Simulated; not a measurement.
**Sb: the effect of target pressure**

Crystal: Sb.

```xyz
1
Lattice="3.1600 0.0000 0.0000 0.0000 3.1600 0.0000 0.0000 0.0000 3.1600" Properties=species:S:1:pos:R:3 pbc="T T T"
Sb    0.0000    0.0000    0.0000
```

This isn't the form of Sb at room conditions, which is rhombohedral.

Alike in all runs:

| Quantity | Value |
| --- | --- |
| Program | unnamed code |
| Task | relaxation of cell and atoms |
| Functional | PBEsol |
| Potentials or basis | built-in PAW |
| Cutoff | 420 eV (not typed: the program's choice for these potentials) |
| k mesh | 8 × 8 × 8 |
| Occupations | fermi-dirac, width 0.05 eV |
| Spin | no spin polarisation |

Each run relaxes the cell or the atoms first.

```tsv
target pressure	relaxed volume (Å³/atom)
0 GPa	28.89
2 GPa	28.06
5 GPa	26.98
10 GPa	25.47
20 GPa	?
30 GPa	22.01
```

What does the run with target pressure 20 GPa give?

Relaxed volume 23.44 Å³/atom.

Worked out: In Murnaghan's law V^(-B') rises as a straight line in P. The other rows fit best with B' = 3.9, V0 = 28.91 Å³/atom and B0 = 62 GPa, which gives 23.44 Å³/atom at 20 GPa, against the run's 23.44.

Caveats: the plane-wave basis is chosen anew once the cell has moved, so the energies of steps on either side of that aren't comparable; the PAW data sets come from PBE, with cores solved anew for the run's functional, which leaves a small shift of forces and pressure; the volume moved by over 15 % (some runs).

Time and hardware: 6 timed runs behind this (PBEsol cell relaxation) took 2.4 to 3.2 s of wall time each (median 2.7 s), on 2 threads of Arm Neoverse V2. Launch command: `dft run input.yaml --threads 2 --pin off --max-ram 5632MiB --backend cpu --events-out ev --progress --plain --runs-dir out`. The hosts were shared with other jobs. The program was a development build.
